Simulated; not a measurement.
# Cu: equation of state with BLYP+D3(BJ)

Cu:

```
Cu
1.0
     0.00000    1.80750    1.80750
     1.80750    0.00000    1.80750
     1.80750    1.80750    0.00000
Cu
1
Direct
  0.00000 0.00000 0.00000
```

```yaml
Program: an electronic-structure code
Task: equation of state
Functional: BLYP
Dispersion: D3(BJ)
Potentials_or_basis: built-in PAW
Cutoff: 420 eV
Density_cutoff: 1680 eV
k_mesh: 13 × 13 × 13
Occupations: fermi-dirac, width 0.05 eV
Spin: no spin polarisation
```

```yaml
Equilibrium_volume: "11.12 Å³/atom (rough: see the caveat)"
Bulk_modulus: 174 GPa (rough)
```

Energy against volume, from the lowest point:
| volume (Å³/atom) | energy (meV/atom) |
| --- | --- |
| 11.102 | 0.00 |
| 11.338 | 2.30 |
| 11.574 | 9.42 |
| 11.810 | 20.78 |
| 12.047 | 35.87 |
| 12.283 | 54.21 |
| 12.519 | 75.41 |

All runs of the series together: 5.7 s on 2 threads of Intel(R) Xeon(R) Platinum 8259CL CPU @ 2.50GHz (Skylake/Cascade Lake), on a shared host.

Caveat: the potentials were made for another functional, which shifts forces and pressure; the minimum lies near or beyond the end of the volumes run.
